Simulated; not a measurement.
## AlAs with Hf replacing Al: Gradients around a point defect

Defect: Hf replacing Al, cell charge +1, 54 atoms; a supercell of AlAs (zinc blende type, F-43m) built from a COD entry, with all atoms left at the host's positions.

```cif
data_HfAl26As27
_symmetry_space_group_name_H-M 'F-43m'
_symmetry_Int_Tables_number 216
_cell_length_a 16.9824
_cell_length_b 16.9824
_cell_length_c 16.9824
_cell_angle_alpha 90.000
_cell_angle_beta 90.000
_cell_angle_gamma 90.000
loop_
_atom_site_label
_atom_site_type_symbol
_atom_site_symmetry_multiplicity
_atom_site_Wyckoff_symbol
_atom_site_fract_x
_atom_site_fract_y
_atom_site_fract_z
Hf Hf 4 a 0.0000 0.0000 0.0000
Al2 Al 48 h 0.1667 0.0000 0.1667
Al5 Al 16 e 0.3333 0.8333 0.1667
Al9 Al 16 e 0.6667 0.6667 0.3333
Al15 Al 24 f 0.5000 0.6667 0.5000
As28 As 16 e 0.0833 0.9167 0.0833
As29 As 24 g 0.2500 0.9167 0.2500
As33 As 48 h 0.5833 0.7500 0.4167
As41 As 16 e 0.4167 0.5833 0.4167
As54 As 4 c 0.7500 0.2500 0.7500
```

One atom of each set is listed; the run and its k-mesh use a cell of 54 atoms with edges of 12.01, 12.01, 12.01 Å.

The numbers come from a DFT calculation (PBE, plane waves and PAW, scalar-relativistic, 420 eV cutoff, Γ-centred 2×2×2 k-points, Fermi–Dirac smearing 0.01 eV, cell charge +1).

V_zz is the principal component of the electric field gradient with the largest magnitude, η = (V_xx − V_yy)/V_zz and C_Q = eQV_zz/h.

Moments used: Q(177Hf) = 3365 mb; Q(75As) = 311.0 mb; Q(27Al) = 146.6 mb.

Problem. What gradients do the nuclei at and around the defect feel?

Solution. The run is not spin-polarised.

| site | atoms alike | distance (Å) | to the next image (Å) | V_zz (10²¹ V/m²) | η | C_Q (MHz) |
| --- | --- | --- | --- | --- | --- | --- |
| Hf | 1 | 0.00 | 12.01 | 0.00 | – | 0 |
| As28 | 4 | 2.45 | 10.11 | -10.46 | 0.00 | -78.7 |
| Al2 | 12 | 4.00 | 8.01 | 0.76 | 0.08 | 2.70 |
| As33 | 12 | 4.69 | 8.37 | -0.96 | 0.11 | -7.26 |
| Al15 | 6 | 5.66 | 8.95 | -0.070 | 0.91 | -0.247 |
| As29 | 6 | 6.17 | 6.17 | 2.12 | 0.33 | 15.9 |
| Al5 | 4 | 6.93 | 6.93 | -0.095 | 0.00 | -0.338 |
| Al9 | 4 | 6.93 | 6.93 | -0.10 | 0.00 | -0.367 |
| As41 | 4 | 7.35 | 7.35 | -0.026 | 0.00 | -0.193 |
| As54 | 1 | 7.35 | 7.35 | 0.00 | – | 0 |

In the pure host every site is cubic and has no gradient, so all of these come from the defect and its images; values under about 0.05 can also be numerical noise.

The impurity has 4 As at 2.45 Å.

The defect repeats with the cell of 54 atoms, so it feels its images. As29, Al5, Al9, As41 and As54 lie about as near to a second image as to the first, so V_zz and η there (zeros too) aren't those beside a lone defect. A uniform background compensates the cell's charge. Without spin–orbit coupling the gradients at and beside Hf can be off by some per cent, at some sites by more. The neighbours have not yet relaxed around the defect (largest force 1.5 eV/Å), and relaxing can change the values around it severalfold. Where η is near 1 the sign of V_zz means little.

The run behind this (54 atoms in its input) took 38 s of wall time on 4 threads of Arm Neoverse V2, with a peak memory of 5.1 GiB. Launch command: `dft run input.yaml --threads 4 --pin off --max-ram 8192MiB --backend cpu --events-out ev --progress --plain --runs-dir out`. The machine was shared, so the time is rough. The program was a development build.
